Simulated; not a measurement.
# N vacancy in GaN, part 2 of 3

A defect calculation: N vacancy in GaN, supercell of 16 sites, in the charges +2, +1, 0.

DFT PBE, scalar-relativistic, plane waves, PAW.

## (6) The log goes on: N vacancy (site b), charge +0, atoms relaxed at the host's cell, started again with a moment of 3 muB

The COD entry's cell or inner coordinates are ideal or old and differ from later refinements, so a difference from it is no clean test against experiment.

The log, continued:

```text
Per-site moments (μB) at R_I (Å): [(0.004119116183054508, 0.8162837016284984), (0.0001197961607307843, 0.809319184456975), (0.0004204121668376148, 0.8095287186677483), (0.0001385736254524137, 0.8092960855343827), (0.011824198684870462, 0.8154476130177437), (0.014915306654705396, 0.8162036899878087), (0.011529082060947661, 0.8155817545404352), (-2.099030536032596e-5, 0.8105621608986056), (0.009300498013732337, 0.8105621608986056), (0.0048572589463314, 0.8109434102194347), (0.00898806039644792, 0.810570333645256), (0.00809329057354682, 0.813324285654064), (0.010678621841285707, 0.8141456528686348), (0.0079069344076792, 0.8133158554626083), (0.0009352004386413449, 0.8092960855343827)]
Free energy (F): -32955.969159 eV
Harris-Foulkes:  -32955.969159 eV  (|F-HF|=1.24e-10)
Internal energy: -32955.968805 eV  (E = F + TS)
E sigma→0 (E₀):  -32955.968982 eV
Entropy (-TS):   -0.000354 eV (-0.024 meV/atom)
Fermi energy:    11.093864 eV
--- Per-component energies (eV) ---
  E_band       = -167.542812
  E_kinetic    = 1832.989046
  E_local      = -15848.519870  (includes V_loc(G=0)·N_el)
  E_nonlocal   = 3743.026208
  E_hartree    = 7282.382756
  E_xc         = -966.366581
  E_vxc        = -990.931281  (∫ρ·V_xc dr)
  E_paw        = -16828.124979  (= ΣΔE_a)
  E_vpaw       = -3468.873066  (= ΣTr[D̂ρ^β])
  E_aug_tail   = 0.000359  (compensation charges beyond the density's cutoff)
  E_ewald      = -12171.355744
  E_smearing   = -0.000354  (= −TS)
  E_closure    = 0.000000  (closes the sum)
  Σ components = -32955.969159   (vs F -32955.969159, Δ=0.00e0)
--- Forces (eV/Å), atoms counted from 1 ---
  atom   1  Ga     0.00012372     0.00118987    -0.00893472
  atom   2  Ga     0.00041790    -0.00060137    -0.00716651
  atom   3  Ga     0.00055076    -0.00034476    -0.00726034
  atom   4  Ga    -0.00134762     0.00040475    -0.00741895
  atom   5  Ga    -0.00107298     0.00051900     0.00800167
  atom   6  Ga    -0.00081682    -0.00083028     0.01177150
  atom   7  Ga    -0.00007142     0.00117102     0.00980088
  atom   8  Ga     0.00018098    -0.00009829     0.00650366
  atom   9  N     -0.00012584    -0.00186849     0.00025392
  atom  10  N      0.00217267     0.00036410     0.00017807
  atom  11  N      0.00009815     0.00116140    -0.00138494
  atom  12  N     -0.00074695     0.00062111    -0.00046832
  atom  13  N      0.00091400    -0.00022501    -0.00153612
  atom  14  N     -0.00072927    -0.00132671    -0.00279176
  atom  15  N      0.00045286    -0.00013757     0.00045216
  max |Σ_I F_I| component: 1.22e-6 eV/Å
--- Band table (eV; the first three rows and the last of 28) ---
[... 4 lines left out ...]
--- Relaxed structure (2 steps of the walk, 2 accepted, 0 SCFs on fresh bases) ---
  F+E_penalty+E_count = -32955.96915869 eV   max|allowed force component| = 1.177e-2 eV/Å
  atoms:
    - { symbol: Ga, position: [-0.0122482286, 0.1649759164, 0.3334955228] }
    - { symbol: Ga, position: [0.0038545018, 0.6668564241, 0.3351503722] }
    - { symbol: Ga, position: [0.0028661555, 0.16573224860000002, 0.8339356788000001] }
    - { symbol: Ga, position: [0.0038039834, 0.6668657805, 0.8338391809000001] }
    - { symbol: Ga, position: [0.5067894029, 0.3309726926, 0.1722928964] }
    - { symbol: Ga, position: [0.5098539239, 0.8405225295000001, 0.17139970530000007] }
    - { symbol: Ga, position: [0.506653255, 0.3309381378, 0.6608569344000002] }
    - { symbol: Ga, position: [0.5024595926, 0.8337959348, 0.6679782465] }
    - { symbol: N, position: [0.6267726652, 0.6671133453, 0.3354355744] }
    - { symbol: N, position: [0.6256397279999999, 0.1668872302, 0.8345289781] }
    - { symbol: N, position: [0.6267008311, 0.6671200808000001, 0.8338726121000002] }
    - { symbol: N, position: [0.1241185409, 0.3315960629, 0.1687413826] }
    - { symbol: N, position: [0.1266594673, 0.8349049248000001, 0.16851250400000004] }
    - { symbol: N, position: [0.12396769799999999, 0.3315767858, 0.6649303494] }
    - { symbol: N, position: [0.1262396809, 0.8333558438000002, 0.667753349] }
--- Löwdin populations: 15 sites ---
  site symbol       q [e]    m [muB]
     0     Ga     12.4309     0.0207
     1     Ga     12.2390     0.0019
     2     Ga     12.2391     0.0024
     3     Ga     12.2390     0.0019
     4     Ga     12.4491     0.0524
     5     Ga     12.4565     0.0616
     6     Ga     12.4486     0.0514
     7     Ga     12.2470     0.0026
     8      N      5.7115     0.0115
     9      N      5.7104     0.0057
    10      N      5.7114     0.0111
    11      N      5.7022     0.0088
    12      N      5.7024     0.0120
    13      N      5.7022     0.0085
    14      N      5.7302     0.0012
  spilling = 0.002019 (of n_electrons = 139.000000)
```

Wall time 84 s (2 threads of Intel Xeon at 2.70GHz, shared host); peak memory 0.74 GiB.

Step by step:

| step | energy from step 1 (eV/cell) | largest force component (eV/Å) |
| --- | --- | --- |
| 1 | 0.0000 | 0.0118 |
| 2 | 0.0000 | 0.0118 |

Step 1 is the start. Step 2 solves the same geometry again.

Total moment 0.26 μB. The largest moments inside atomic spheres (μB): no single atom.

For the maps the cell is shifted so that the defect's site lies at its middle.

Density in a lattice plane of the grid's cell (edges 5.24 and 6.44 Å, at 0.498 of the third edge), which holds Ga and N.

Ten even steps from '0' (0.07 e/Å³) to '9' (38.98 e/Å³):
```
00000000000000000462
00000000000000000000
00000000000000000000
00000000000000000000
00000000000000000000
00000000000000000000
00000000000000000000
00000000000000000000
00000000000000000110
00000000000000002882
00000000000000001551
00000000000000000000
00000000000000000000
00000000000000000000
00000000000000000000
00000000000000000000
00000000000000000000
00000000000000000000
00000000000000000121
00000000000000001694
```
Columns run along the first of these edges and rows up along the second, over one cell in 20 and 20 even steps from the bottom left corner. Atoms in the plane (fractional): Ga at (0.88, 0.49), Ga at (0.89, 0.99), N at (0.51, 0.99).

ELF in the same plane.

Values, 12 rows by 10 columns:
```
0.19 0.16 0.05 0.30 0.78 0.68 0.78 0.43 0.16 0.06
0.40 0.34 0.12 0.18 0.39 0.57 0.47 0.20 0.18 0.27
0.65 0.52 0.24 0.21 0.25 0.24 0.19 0.07 0.17 0.49
0.56 0.43 0.22 0.24 0.27 0.31 0.31 0.20 0.22 0.37
0.22 0.17 0.11 0.25 0.39 0.48 0.47 0.28 0.21 0.16
0.17 0.12 0.06 0.20 0.42 0.53 0.53 0.26 0.06 0.08
0.21 0.14 0.08 0.23 0.41 0.51 0.51 0.26 0.14 0.07
0.41 0.34 0.18 0.25 0.30 0.37 0.38 0.27 0.23 0.27
0.64 0.52 0.26 0.23 0.26 0.26 0.22 0.09 0.19 0.49
0.54 0.43 0.17 0.18 0.27 0.38 0.30 0.12 0.16 0.35
0.21 0.18 0.06 0.24 0.71 0.78 0.74 0.37 0.20 0.15
0.13 0.16 0.05 0.38 0.77 0.17 0.74 0.49 0.08 0.12
```
Columns run along the first of these edges and rows up along the second, over one cell in 10 and 12 even steps from the bottom left corner. Atoms in the plane (fractional): Ga at (0.88, 0.49), Ga at (0.89, 0.99), N at (0.51, 0.99).

Both are smooth fields of the valence electrons: close to the nuclei they are not physical.

Spin density (up less down) in a lattice plane of the grid's cell (edges 5.24 and 6.44 Å, at 0.498 of the third edge), which holds Ga and N.

Values in e/Å³, 12 rows by 10 columns:
```
0.00 0.00 0.00 0.00 0.00 0.00 0.00 0.00 0.00 0.00
0.00 0.00 0.00 0.00 0.00 0.00 0.00 0.00 0.00 0.00
0.00 0.00 0.00 0.00 0.01 0.01 0.00 0.00 0.00 0.00
0.00 0.00 0.00 0.00 0.01 0.01 0.00 0.00 0.00 0.00
0.00 0.00 0.00 0.00 0.00 0.00 0.00 0.00 0.00 0.00
0.00 0.00 0.00 0.00 0.00 0.00 0.00 0.00 0.00 0.00
0.00 0.00 0.00 0.00 0.00 0.00 0.00 0.00 0.00 0.00
0.00 0.00 0.00 0.00 0.01 0.01 0.00 0.00 0.00 0.00
0.00 0.00 0.00 0.00 0.01 0.01 0.00 0.00 0.00 0.00
0.00 0.00 0.00 0.00 0.00 0.00 0.00 0.00 0.00 0.00
0.00 0.00 0.00 0.00 0.00 0.00 0.00 0.00 0.00 0.00
0.00 0.00 0.00 0.00 0.00 0.01 0.00 0.00 0.00 0.00
```
Columns run along the first of these edges and rows up along the second, over one cell in 10 and 12 even steps from the bottom left corner. Atoms in the plane (fractional): Ga at (0.88, 0.49), Ga at (0.89, 0.99), N at (0.51, 0.99).

The highest ELF values outside the cores: 0.86 on the N–Ga line, 0.7 Å from N; 0.86 in the shell around N, 0.6 Å from N; 0.56 between the atoms, 1.7 Å from Ga.

Both starts end within 3 meV of each other, with 0.26 and 0.26 μB.

## (7) Charge state +1

The start is the relaxed geometry of the nearest charge, nudged a little.

Contents of input.yaml:

```yaml
crystal:
  lattice:
    - [0.0, 0.0, -5.2430305161]
    - [3.2184289158, -5.5744824027, 0.0]
    - [-6.4368578316, 0.0, 0.0]
  atoms:
    - { symbol: Ga, position: [-0.0115034784, 0.1649786994, 0.3340794361] }
    - { symbol: Ga, position: [0.0038545018, 0.6668564241, 0.3351503722] }
    - { symbol: Ga, position: [0.0028661555, 0.1657322486, 0.8339356788] }
    - { symbol: Ga, position: [0.0038039834, 0.6668657805, 0.8338391809] }
    - { symbol: Ga, position: [0.5096270659, 0.3304697316, 0.1757485985] }
    - { symbol: Ga, position: [0.512894923, 0.8392746874, 0.1718672254] }
    - { symbol: Ga, position: [0.5085087087, 0.332650339, 0.6611667848] }
    - { symbol: Ga, position: [0.5024595926, 0.8337959348, 0.6679782465] }
    - { symbol: "N", position: [0.6267726652, 0.6671133453, 0.3354355744] }
    - { symbol: "N", position: [0.625639728, 0.1668872302, 0.8345289781] }
    - { symbol: "N", position: [0.6267008311, 0.6671200808, 0.8338726121] }
    - { symbol: "N", position: [0.1241185409, 0.3315960629, 0.1687413826] }
    - { symbol: "N", position: [0.1266594673, 0.8349049248, 0.168512504] }
    - { symbol: "N", position: [0.123967698, 0.3315767858, 0.6649303494] }
    - { symbol: "N", position: [0.1262396809, 0.8333558438, 0.667753349] }
  host:
    lattice:
      - [3.2184289158, 0.0, 0.0]
      - [-1.6092144579, 2.7872412014, 0.0]
      - [0.0, 0.0, 5.2430305161]
    atoms:
      - { symbol: Ga, position: [0.3333333333, 0.6666666667, -0.0008683113] }
      - { symbol: Ga, position: [0.6666666667, 0.3333333333, 0.4991316887] }
      - { symbol: "N", position: [0.3333333333, 0.6666666667, 0.3758683113] }
      - { symbol: "N", position: [0.6666666667, 0.3333333333, 0.8758683113] }
total_charge: 1
basis:
  ecutwfc: 420
  xc_grid: 2
kpoints:
  mp_grid: { grid: [3, 3, 3], shift: [0.0, 0.0, 0.0] }
hamiltonian:
  xc: pbe
scf:
  occupations: { method: gaussian, width: 0.01 }
output:
  forces: true
  stress: false
  eigenvalues: true
  charged_corrections:
    defect_position: [0.62413169, 0.16666667, 0.33333333]
    epsilon: [[10.4942, 0.0, 0.0], [0.0, 10.4942, 0.0], [0.0, 0.0, 11.6904]]
  write_density: true
  write_potential: true
  elf: true
  volumetric_format: npy
relax:
  adjacent_minimum: "off"
  f_tol: 0.025
  max_steps: 45
```

On the command line:

```bash
$ dft run input.yaml --threads 2 --pin off --max-ram 5120MiB --backend cpu --events-out ev --progress --plain --runs-dir out
```

Standard output (excerpt; [...] marks lines left out):

```text
Warning: RAYON_NUM_THREADS=2 ignored (pool sized by the plan → 2); use --threads N
[...]
[... 4 set-up lines as earlier in the session ...]
[...]
Crystal: 15 atoms, lattice volume = 188.131 Å³
[...]
relax step   3: F+E_penalty+E_count = -32966.94807656 eV  Δ(F+E_penalty+E_count) = -2.038e-2 eV  max|allowed force component| = 8.349e-2 eV/Å  Δτ_max = 0.0365 Å  (6 SCF iters, dr2 threshold 4.79e-6 eV, accepted)
[...]
relax step   4: F+E_penalty+E_count = -32966.95011555 eV  Δ(F+E_penalty+E_count) = -2.039e-3 eV  max|allowed force component| = 3.246e-2 eV/Å  Δτ_max = 0.0200 Å  (7 SCF iters, accepted)
[...]
SCF iter   6: F=-32966.950487 eV  HF=-32966.950487 eV  |F-HF|=7.16e-8  |Δ(HF+E_count)|=   3.04e-8  Δρ=5.96e-6  dr2=6.05e-8  ethr=7.25e-11  ⟨swp⟩=13.2  Hψ=8081  notcnv=0
[...]
```

## (8) The output, continued: N vacancy (site b), charge +1, atoms relaxed at the host's cell

The log, continued (excerpt; [...] marks lines left out):

```text
relax step   5: F+E_penalty+E_count = -32966.95048658 eV  Δ(F+E_penalty+E_count) = -3.710e-4 eV  max|allowed force component| = 2.283e-3 eV/Å  Δτ_max = 0.0112 Å  (6 SCF iters, accepted)
SCF converged after 6 iterations
Free energy (F): -32966.950487 eV
[...]
E sigma→0 (E₀):  -32966.950487 eV
Fermi energy:    9.971909 eV
[...]
--- Forces (eV/Å), atoms counted from 1 ---
  atom   1  Ga    -0.00052917     0.00035806    -0.00100405
[...]
    - { symbol: N, position: [0.6270198297693872, 0.667195387318581, 0.8341888790802023] }
    - { symbol: N, position: [0.12484574122896905, 0.33307020041459506, 0.16831018376309104] }
    - { symbol: N, position: [0.12482194901476179, 0.8338531335774929, 0.16832210352188104] }
    - { symbol: N, position: [0.12481921711261448, 0.33306080126797455, 0.6675287356429704] }
    - { symbol: N, position: [0.1263040541566079, 0.8333254247223241, 0.6680530159416909] }
```

Wall time 84 s (2 threads of Intel Xeon at 2.70GHz, shared host); peak memory 0.61 GiB.

The steps of the relaxation:

```csv
step,energy from step 1 (eV/cell),largest force component (eV/Å)
1,0.0000,1.0049
2,-0.1847,0.2768
3,-0.2051,0.0835
4,-0.2072,0.0325
5,-0.2075,0.0023
```

Step 1 is the start.

The atom that moved most is Ga1, by 0.14 Å.

The maps below use the cell's axes, with the origin moved to put the defect at the centre.

Density in a lattice plane of the grid's cell (edges 5.24 and 6.44 Å, at 0.497 of the third edge), which holds Ga and N.

Values in e/Å³, 12 rows by 10 columns:
```
 0.99  0.18  0.08  0.19  0.94  2.40  1.46  0.48  1.64  7.96
 0.39  0.21  0.11  0.17  0.39  0.50  0.30  0.15  0.23  0.43
 0.44  0.28  0.15  0.22  0.35  0.23  0.10  0.06  0.11  0.27
 0.39  0.24  0.13  0.17  0.24  0.16  0.09  0.07  0.15  0.32
 0.67  0.19  0.09  0.10  0.14  0.13  0.10  0.15  0.56  1.78
 3.44  0.23  0.07  0.10  0.10  0.12  0.13  0.21  3.16 36.02
 1.31  0.20  0.08  0.09  0.12  0.12  0.11  0.18  1.18  7.61
 0.41  0.21  0.12  0.15  0.20  0.15  0.09  0.09  0.21  0.42
 0.45  0.29  0.16  0.22  0.33  0.20  0.09  0.06  0.11  0.29
 0.39  0.23  0.13  0.18  0.33  0.33  0.18  0.10  0.15  0.31
 0.57  0.17  0.08  0.17  0.65  1.39  0.84  0.33  0.70  1.94
 2.31  0.19  0.07  0.21  1.46  3.53  2.61  0.71  5.28 39.00
```
Columns run along the first of these edges and rows up along the second, over one cell in 10 and 12 even steps from the bottom left corner. Atoms in the plane (fractional): Ga at (0.90, 0.49), Ga at (0.89, 0.98), N at (0.52, 0.99).

ELF in the same plane.

Ten even steps from ' ' (0.02) to '@' (0.82):
```
..::..    ..==##@@##==++@@@@++::        
::::....    --**@@@@@@@@@@%%==::::......
------......::--++##%%%%##++--..::::::::
****++--::....::----====--::......::==++
####**==::::::::::::::::..      ..--++##
##**++==::::::::::::::::::..  ..::--++**
++++==--::::::::::----==--::..::::::--==
::::::......::--==++****++==--::::::::::
..::....  ..--++**##%%%%##++::::..      
  ::..    ..--++##%%@@@@##++::::..      
..::....  ..--++##%%@@%%##++::::..      
::::........::==++**####**==--::::......
------::....::----==++++==--::::::::::--
****++--::::::::::::----::......::--==++
####**==::::::::::::::::..      ..--++##
####++==::..::::::::::--::..    ..--++**
++++==::......::--==****==--......::--==
::::::..    ::++##@@@@@@%%**--::::::::::
::::..      --##@@@@####@@@@++::..      
..::..    ..==%%@@**..--%%@@++::    ..  
```
Columns run along the first of these edges and rows up along the second, over one cell in 20 and 20 even steps from the bottom left corner. Atoms in the plane (fractional): Ga at (0.90, 0.49), Ga at (0.89, 0.98), N at (0.52, 0.99).

Both are smooth fields of the valence electrons: close to the nuclei they are not physical.

Maxima of ELF outside the ion cores: 0.86 on the N–Ga line, 0.7 Å from N; 0.86 in the shell around N, 0.6 Å from N; 0.79 between the atoms, 1.9 Å from Ga.

## (9) Relaxing the defect, charge +2

The start is the relaxed geometry of the nearest charge, nudged a little.

Contents of input.yaml:

```yaml
crystal:
  lattice:
    - [0.0, 0.0, -5.2430305161]
    - [3.2184289158, -5.5744824027, 0.0]
    - [-6.4368578316, 0.0, 0.0]
  atoms:
    - { symbol: Ga, position: [0.0158724968, 0.1666730853, 0.3352959419], spin: 0.25 }
    - { symbol: Ga, position: [0.0035542999, 0.6682698996, 0.3379460125] }
    - { symbol: Ga, position: [0.0035540138, 0.1634362298, 0.8331093424] }
    - { symbol: Ga, position: [0.0035448363, 0.6682725931, 0.8331124051] }
    - { symbol: Ga, position: [0.5044334057, 0.3347011339, 0.1696295025], spin: 0.25 }
    - { symbol: Ga, position: [0.5045950963, 0.8282438235, 0.1666161982], spin: 0.25 }
    - { symbol: Ga, position: [0.5034075756, 0.3369501778, 0.6721971622], spin: 0.25 }
    - { symbol: Ga, position: [0.500257141, 0.8333225127, 0.6680576245] }
    - { symbol: "N", position: [0.6270299443, 0.6671894444, 0.3358034157] }
    - { symbol: "N", position: [0.6270293288, 0.1655784529, 0.8341867358] }
    - { symbol: "N", position: [0.6270198298, 0.6671953873, 0.8341888791] }
    - { symbol: "N", position: [0.1248457412, 0.3330702004, 0.1683101838] }
    - { symbol: "N", position: [0.124821949, 0.8338531336, 0.1683221035] }
    - { symbol: "N", position: [0.1248192171, 0.3330608013, 0.6675287356] }
    - { symbol: "N", position: [0.1263040542, 0.8333254247, 0.6680530159] }
  host:
    lattice:
      - [3.2184289158, 0.0, 0.0]
      - [-1.6092144579, 2.7872412014, 0.0]
      - [0.0, 0.0, 5.2430305161]
    atoms:
      - { symbol: Ga, position: [0.3333333333, 0.6666666667, -0.0008683113] }
      - { symbol: Ga, position: [0.6666666667, 0.3333333333, 0.4991316887] }
      - { symbol: "N", position: [0.3333333333, 0.6666666667, 0.3758683113] }
      - { symbol: "N", position: [0.6666666667, 0.3333333333, 0.8758683113] }
total_charge: 2
basis:
  ecutwfc: 420
  xc_grid: 2
kpoints:
  mp_grid: { grid: [3, 3, 3], shift: [0.0, 0.0, 0.0] }
hamiltonian:
  xc: pbe
scf:
  occupations: { method: gaussian, width: 0.01 }
output:
  forces: true
  stress: false
  eigenvalues: true
  populations: true
  charged_corrections:
    defect_position: [0.62413169, 0.16666667, 0.33333333]
    epsilon: [[10.4942, 0.0, 0.0], [0.0, 10.4942, 0.0], [0.0, 0.0, 11.6904]]
  write_density: true
  write_potential: true
  elf: true
  volumetric_format: npy
magnetization:
  spin_polarized: true
relax:
  adjacent_minimum: "off"
  f_tol: 0.025
  max_steps: 45
```

On the command line:

```bash
$ dft run input.yaml --threads 2 --pin off --max-ram 5120MiB --backend cpu --events-out ev --progress --plain --runs-dir out
```

Standard output (excerpt; [...] marks lines left out):

```text
Warning: RAYON_NUM_THREADS=2 ignored (pool sized by the plan → 2); use --threads N
[...]
[... 4 set-up lines as earlier in the session ...]
[...]
Crystal: 15 atoms, lattice volume = 188.131 Å³
[...]
spin=Collinear: Kerker preconditioning applied to the charge; magnetization (m = ρ↑ − ρ↓) channel mixes plain (no charge-response kernel on spin).
[...]
SCF iter   5: F=—  HF=-32976.095421 eV  |F-HF|=—  |Δ(HF+E_count)|=   2.34e-5  Δρ=4.31e-5 (↑4.31e-5 ↓4.26e-5)  dr2=4.30e-5  dr2_m=1.06e-8  M=0.556 μB ∫|m|=0.567 μB  β_m=0.70  ethr=8.43e-8  ⟨swp⟩=2.0  Hψ=3738  notcnv=0  defer=300
```

(Part 2 of 3 ends here.)
